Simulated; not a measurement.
# Ionic part of the dielectric constant of RbCl at 2 GPa, mode by mode

Method: DFT PBE, scalar-relativistic, plane waves, PAW. Cutoff 420 eV, 6×6×6 k-points (Γ-centred), fixed occupations. No spin polarisation. Phonons by linear response, acoustic sum rule imposed.

The structure is cubic, space group Pm-3m (No. 221). The conventional cell has a = 3.876 Å, b = 3.876 Å, c = 3.876 Å, α = 90.00°, β = 90.00°, γ = 90.00°. Around Rb (site symmetry m-3m) lie 8 Cl at 3.36 Å. Cl (site symmetry m-3m) has 8 Rb at 3.36 Å as nearest neighbours.

The primitive cell has V = 58.23 Å³ and ε∞,xx = 2.711. Each polar mode adds Δε = (4.92064×10⁷/V)·S/ν² along x, with S its oscillator strength in e²/amu, ν in cm⁻¹ and V in Å³.

Q: From these modes, find each Δε and ε0,xx.
```csv
ν (cm⁻¹),S_xx (e²/amu)
112.1,0.0609
```

A:
| ν (cm⁻¹) | Δε |
| --- | --- |
| 112.1 | 4.10 |

The sum is 4.098, so ε0,xx = 6.81; the run's tensor has 6.81.

Q: Where do the longitudinal modes lie for a wave vector along x?

A: At 178 cm⁻¹. The Lyddane–Sachs–Teller product Π(ν_LO/ν_TO)² = 2.51 matches ε0/ε∞ = 2.51.

This CsCl-type form isn't the usual stable structure of the compound at low pressure.

The PBE phonon run behind this took 16 s of wall time on one thread (processor not recorded). The program was a development build.
